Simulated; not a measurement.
**CuNiAu: the effect of functional**

Crystal: CuNiAu.

```
Au Cu Ni
1.0
     2.76401    0.00000    0.00000
    -1.38200    2.39370    0.00000
     0.00000    0.00000    6.38297
Au Cu Ni
1 1 1
Direct
  0.33333 0.66667 0.99786
  0.00000 0.00000 0.35092
  0.66667 0.33333 0.65122
```

The cell comes from a database or a generator and needn't be the stable form of this composition.

The cell isn't the ideal one: volume scaled by 1.02.

Alike in all runs:

| Property | Result |
| --- | --- |
| Program | unnamed code |
| Task | single point |
| Potentials or basis | built-in PAW |
| k mesh | 11 × 11 × 4 |
| Occupations | fermi-dirac, width 0.05 eV |
| Spin | collinear spin, ferromagnetic start |
| Starting moments | [0.0, 0.6, 1.0] μB |

```tsv
functional	cutoff	pressure (GPa)	moment (μB)	largest force (eV/Å)
LDA	420 eV (not typed: the program's choice for these potentials)	-15.1	0.00	0.07
r2SCAN	500 eV (not typed: the program's choice for these potentials)	-5.8	0.63	0.05
PBE	420 eV (not typed: the program's choice for these potentials)	?	?	?
```

Problem. What does the run with functional PBE give?

Solution. Pressure -1.9 GPa; moment 0.00 μB; largest force 0.02 eV/Å.

Caveats: the PAW data sets come from PBE, with cores solved anew for the run's functional, which leaves a small shift of forces and pressure (some runs); the starting moments weren't kept (some runs); the magnetic or orbital state may not be the lowest (some runs).

Wall time of the runs with 3 atoms in the input: LDA single point, 14 s; PBE single point, 15 s; r2SCAN single point, 37 s. They ran on 2 threads of AMD EPYC 7R13 (Zen 3). Launch command: `dft run input.yaml --threads 2 --pin off --max-ram 5632MiB --backend cpu --events-out ev --progress --plain --runs-dir out`. Each time covers all that its run computed. The hosts were shared, and the program was a development build.
